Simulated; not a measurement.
Level of theory: DFT PBE, scalar-relativistic, plane waves, PAW. All cells share a 420 eV cutoff and Γ-centred k meshes spaced at most about 0.3 Å⁻¹ (about 0.25 or finer for metals, 2π included). No spin polarisation.

Each guess is relaxed in cell and atoms at zero pressure, on a coarse mesh first where it starts far from rest and then on a converged one. The steps can't lower the symmetry of the start, but it can rise. Energies are static (0 K, no zero-point motion).

Two unrelaxed guesses for BaB₆:

Guess 1.

```
Ba B
1.0
     0.00000    3.28289    3.28289
     3.28289    0.00000    3.28289
     3.28289    3.28289    0.00000
Ba B
1 6
Direct
  0.50000 0.50000 0.50000
  0.85312 0.14688 0.14688
  0.14688 0.85312 0.85312
  0.14688 0.85312 0.14688
  0.85312 0.14688 0.85312
  0.14688 0.14688 0.85312
  0.85312 0.85312 0.14688
```

Guess 2.

```
Ba B
1.0
     4.91709    0.00000    0.00000
    -2.45854    4.25832    0.00000
     0.00000    0.00000    4.54327
Ba B
1 6
Direct
  0.00000 0.00000 0.00000
  0.33300 0.00000 0.25000
  0.00000 0.33300 0.25000
  0.66700 0.66700 0.25000
  0.00000 0.66700 0.75000
  0.66700 0.00000 0.75000
  0.33300 0.33300 0.75000
```

Question: Where do they end, and which end is lower?

Answer: Guess 2 ends lower, by 0.64 eV/atom. Guess 1: Fm-3m at 10.1 Å³/atom → Fm-3m at 21.3 Å³/atom; Guess 2: P-31m at 13.6 Å³/atom → P6/mmm at 14.1 Å³/atom. Counting B atoms around Ba (those within 1.25 times the shortest such distance or 1.15 times the sum of covalent radii), the end of guess 1 has Ba 6 and the end of guess 2 has Ba 12. The end of guess 1 holds B–B units of three or more atoms (shortest 1.73 Å); the end of guess 2 holds B–B nets (shortest 1.71 Å). End of guess 1. Conventional cell: a = 8.416 Å. Ba has 6 B at 2.99 Å; around B lie 4 B at 1.73 Å, 1 B at 2.44 Å and 1 Ba at 2.99 Å. End of guess 2. Conventional cell: a = 3.428 Å, c = 9.703 Å. Around Ba lie 12 B at 3.09 Å and 6 Ba at 3.43 Å; B has 4 B at 1.71 Å, 4 B at 2.97 Å and 2 Ba at 3.09 Å.

Ends held by symmetry can be saddle points. Neither end is the lowest form computed: that has space group Pm-3m (No. 221), is reached from a Materials Project cell and lies 0.95 eV/atom below the better end. Even the lowest of the cells shown lies +0.52 eV/atom against the elements. Weakly bound directions are ill-defined at this level, which has no dispersion term (P6/mmm), and this can change margins and order among such cells. Some candidate types were left out of the draw beforehand, so a known form may be missing.
